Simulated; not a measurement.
Run this with the DFT code, driven from Python and show what comes out.

`convert_bana2.py`:
```python
"""Chain to YAML and back, for BaNa2."""

from dataclasses import dataclass
from pathlib import Path

import dft


@dataclass(frozen=True)
class Settings:
    kgrid: tuple[int, ...] = (5, 5, 3)
    smearing: str = "Fermi-Dirac"
    functional: str = "r2scan"


settings = Settings()

lattice = dft.Lattice.of(
    (7.393, 0.0, 0.0),
    (-3.6965, 6.402526, 0.0),
    (0.0, 0.0, 11.999),
)
sites = [
    ("Na", (0.0, 0.0, 0.0)),
    ("Na", (0.0, 0.0, 0.5)),
    ("Na", (0.8293, 0.6586, 0.25)),
    ("Na", (0.1707, 0.8293, 0.75)),
    ("Na", (0.3414, 0.1707, 0.25)),
    ("Na", (0.1707, 0.3414, 0.75)),
    ("Na", (0.8293, 0.1707, 0.25)),
    ("Na", (0.6586, 0.8293, 0.75)),
    ("Ba", (1 / 3, 2 / 3, 0.062)),
    ("Ba", (2 / 3, 1 / 3, 0.562)),
    ("Ba", (1 / 3, 2 / 3, 0.438)),
    ("Ba", (2 / 3, 1 / 3, 0.938)),
]
system = dft.Crystal(lattice=lattice)
for symbol, position in sites:
    system = system.atom(symbol, position)

calc = (
    system.calculation()
    .kpoints(*settings.kgrid)
    .occupations(settings.smearing, width=100 * dft.meV)
    .functional(settings.functional)
    .optics(broadening_width=0.1)
)
Path("written.yaml").write_text(calc.to_yaml())
back = dft.Calculation.from_yaml("written.yaml")
print(back.to_python())
print("same input:", back.to_yaml() == calc.to_yaml())
```

Running `python convert_bana2.py` prints:
```text
(
    az.Lattice.of(((7.393, 0.0, 0.0), (-3.6965, 6.402526, 0.0), (0.0, 0.0, 11.999)))
    .atom("Na", (0.0, 0.0, 0.0))
    .atom("Na", (0.0, 0.0, 0.5))
    .atom("Na", (0.8293, 0.6586, 0.25))
    .atom("Na", (0.1707, 0.8293, 0.75))
    .atom("Na", (0.3414, 0.1707, 0.25))
    .atom("Na", (0.1707, 0.3414, 0.75))
    .atom("Na", (0.8293, 0.1707, 0.25))
    .atom("Na", (0.6586, 0.8293, 0.75))
    .atom("Ba", (0.3333333333333333, 0.6666666666666666, 0.062))
    .atom("Ba", (0.6666666666666666, 0.3333333333333333, 0.562))
    .atom("Ba", (0.3333333333333333, 0.6666666666666666, 0.438))
    .atom("Ba", (0.6666666666666666, 0.3333333333333333, 0.938))
    .calculation()
    .kpoints(5, 5, 3)
    .functional("r2scan")
    .occupations(method="fermi_dirac", width=0.1)
    .optics(broadening_width=0.1)
)

same input: True
```

File `written.yaml` afterwards:
```yaml
crystal:
  lattice:
    - [7.393, 0.0, 0.0]
    - [-3.6965, 6.402526, 0.0]
    - [0.0, 0.0, 11.999]
  atoms:
    - { symbol: Na, position: [0.0, 0.0, 0.0] }
    - { symbol: Na, position: [0.0, 0.0, 0.5] }
    - { symbol: Na, position: [0.8293, 0.6586, 0.25] }
    - { symbol: Na, position: [0.1707, 0.8293, 0.75] }
    - { symbol: Na, position: [0.3414, 0.1707, 0.25] }
    - { symbol: Na, position: [0.1707, 0.3414, 0.75] }
    - { symbol: Na, position: [0.8293, 0.1707, 0.25] }
    - { symbol: Na, position: [0.6586, 0.8293, 0.75] }
    - { symbol: Ba, position: [0.3333333333333333, 0.6666666666666666, 0.062] }
    - { symbol: Ba, position: [0.6666666666666666, 0.3333333333333333, 0.562] }
    - { symbol: Ba, position: [0.3333333333333333, 0.6666666666666666, 0.438] }
    - { symbol: Ba, position: [0.6666666666666666, 0.3333333333333333, 0.938] }
kpoints:
  mp_grid:
    grid: [5, 5, 3]
hamiltonian:
  xc: r2scan
scf:
  occupations:
    method: fermi_dirac
    width: 0.1
output:
  optics:
    sigma: 0.1
```

The input is only written out: it wasn't run, and its settings aren't tested.

The run behind this (12 atoms in its input) needed 0.6 s on one thread of Intel Xeon Platinum 8488C (Sapphire Rapids). The host was shared with other jobs. The program was a development build.
